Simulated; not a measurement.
# LiZn: further runs on the relaxed cell

One table from this session's results is given with a row withheld; the runs are named, their logs left out.

Method: DFT PBE, scalar-relativistic, plane waves, PAW.

1 further run of the same task is left out (set aside as unsound or not needed).

## The structure to begin with

Symmetry: Fd-3m, No. 227, cubic system. Conventional cell: a = 6.160 Å, b = 6.160 Å, c = 6.160 Å, α = 90.00°, β = 90.00°, γ = 90.00°. Around Li (site symmetry -43m) lie 4 Li at 2.67 Å and 4 Zn at 2.67 Å. Zn (site symmetry -43m) is surrounded by 4 Li at 2.67 Å and 4 Zn at 2.67 Å.

Coordinates:

```xyz
4
Lattice="0.0000 3.0801 3.0801 3.0801 0.0000 3.0801 3.0801 3.0801 0.0000" Properties=species:S:1:pos:R:3 pbc="T T T"
Li    0.0000    0.0000    0.0000
Li    1.5401    1.5401    1.5401
Zn    3.0801    3.0801    3.0801
Zn    4.6202    4.6202    4.6202
```

It is the result of an earlier relaxation at this level (volume 14.61 Å³/atom; gap on the mesh: none (metal)).

Set-up of the first run:

input.yaml

```yaml
crystal:
  lattice:
    - [0.0, 3.0801228792, 3.0801228792]
    - [3.0801228792, 0.0, 3.0801228792]
    - [3.0801228792, 3.0801228792, 0.0]
  atoms:
    - { symbol: Li, position: [0.0, 0.0, 0.0] }
    - { symbol: Li, position: [0.25, 0.25, 0.25] }
    - { symbol: Zn, position: [0.5, 0.5, 0.5] }
    - { symbol: Zn, position: [0.75, 0.75, 0.75] }
basis:
  ecutwfc: 420
kpoints:
  mp_grid: { grid: [12, 12, 12] }
  band_path:
    path:
      - [[0.0, 0.0, 0.0], [0.5, 0.0, 0.5], [0.625, 0.25, 0.625]]
      - [[0.375, 0.375, 0.75], [0.0, 0.0, 0.0], [0.5, 0.5, 0.5], [0.5, 0.25, 0.75], [0.5, 0.0, 0.5]]
    npoints: 14
hamiltonian:
  xc: pbe
scf:
  occupations: { method: gaussian, width: 0.1 }
  n_extra_bands: 10
output:
  forces: true
  stress: true
  eigenvalues: true
  populations: true
  dos: { projected: true, de: 0.02, nscf_kmesh: { grid: [18, 18, 18] } }
  bader: true
  write_density: true
  write_potential: true
  elf: true
  volumetric_format: npy
```

Started as:

```bash
dft run input.yaml --threads 1 --pin off --max-ram 2560MiB --backend cpu --events-out ev --progress --plain --runs-dir out
```

Among the steps run: Static run: bands, density of states and charges; Back to the database's cell; The cell scaled to 0.97 of its volume; Volume × 1.03; Point at V/V0 = 0.94; Point at V/V0 = 1.06; The cell scaled to 0.91 of its volume; Volume × 1.10; Volume × 0.88.

One table of the session follows, with a row left open; its other results are not shown here.

It belongs to the step «Equation of state». 

```
volume (Å³/atom)  energy above the lowest point (meV/atom)  pressure (GPa)
          12.858                                      35.2            7.21
          13.296                                         ?               ?
          13.734                                       7.8            3.02
          14.172                                       1.9            1.40
          14.611                                       0.0            0.02
          15.049                                       1.6           -1.14
          15.487                                       6.1           -2.13
          16.072                                      16.0           -3.23
```

Q: Estimate the row for volume (Å³/atom) = 13.296 from the others.

Worked estimate for «energy above the lowest point (meV/atom)». A straight line through the neighbours (12.858, 35.2) and (13.734, 7.8) gives 35.2 + (7.8 − 35.2) × (13.296 − 12.858) / (13.734 − 12.858) = 21.5; a parabola fitted to 3 rows on both sides gives 18.9.

As computed: energy above the lowest point (meV/atom): 18.7; pressure (GPa): 4.94. In «energy above the lowest point (meV/atom)» the line misses by +2.8 and the parabola by +0.2.

Wall-clock times with 4 atoms in the input, where recorded: PBE single point (9 runs), 3.3 to 67 s each; PBE cell relaxation, 20 s. They ran on one thread of Intel Xeon Platinum 8488C (Sapphire Rapids). This isn't a like-for-like benchmark. The hosts were shared, and the program was a development build.
